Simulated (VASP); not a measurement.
Wanted: the native input for a VASP 6.6.1 run.

```yaml
Task: single point
Functional: PBE
Dispersion: D3(BJ)
Potentials_or_basis: VASP PAW PBE potentials, release 64 (Hg, Se)
Cutoff: 520 eV
k_mesh: 14 × 14 × 14
Occupations: gaussian, width 0.15 eV
Spin: no spin polarisation
Dipole_correction: no
Further_INCAR_settings: ALGO = Fast; EDIFF = 1e-07; NBANDS = 16
```

The structure of HgSe lies in POSCAR:

```
HgSe
1.0
    0.0000000000      2.8610428200      2.9046120000
    2.8610428200      0.0000000000      2.9046120000
    2.8610428200      2.8610428200      0.0000000000
Hg Se
1 1
Direct
    0.0000000000      0.0000000000      0.0000000000
    0.5000000000      0.5000000000      0.5000000000
```

Measurements of this composition are mostly on another form, of space group No. 216.

The cell isn't the ideal one: strain -0.015 along x and y, +0.000 along z, atoms carried along.

These files were run (other wordings do the same):

INCAR

```
PREC     = Accurate       # precision mode
ENCUT    = 520            # plane-wave cutoff, eV
EDIFF    = 1E-7           # SCF threshold, eV
ISMEAR   = 0              # smearing method
SIGMA    = 0.15           # smearing width, eV
LREAL    = F              # projectors in reciprocal space
LASPH    = T              # aspherical terms in the spheres
NELM     = 100            # most SCF steps
ALGO     = Fast           # electronic algorithm
ISIF     = 2              # what is computed and relaxed
LWAVE    = F              # write WAVECAR
LCHARG   = F              # write CHGCAR
GGA      = PE             # functional
IVDW     = 12             # dispersion correction
NBANDS   = 16             # bands
```

KPOINTS

```
Automatic mesh
0
Gamma
  14 14 14
```

Potentials or basis: VASP PAW PBE potentials, release 64 (Hg, Se).

Launch:

```bash
$ cat potpaw_PBE.64/Hg/POTCAR potpaw_PBE.64/Se/POTCAR > POTCAR
$ mpirun -np 1 vasp_std > vasp.out
```

Results of the run:

| Quantity | Value |
| --- | --- |
| Pressure | -1.0 GPa |
| Band gap on the k mesh | none (metal or under the smearing width) |
| Dispersion energy per atom | -0.406 eV |

Caveat: pairwise dispersion overbinds metals, which lowers pressure and volume.

Wall time 67 s on 1 thread of Intel(R) Xeon(R) 6975P-C (Granite Rapids) (shared host), peak memory 0.33 GiB.
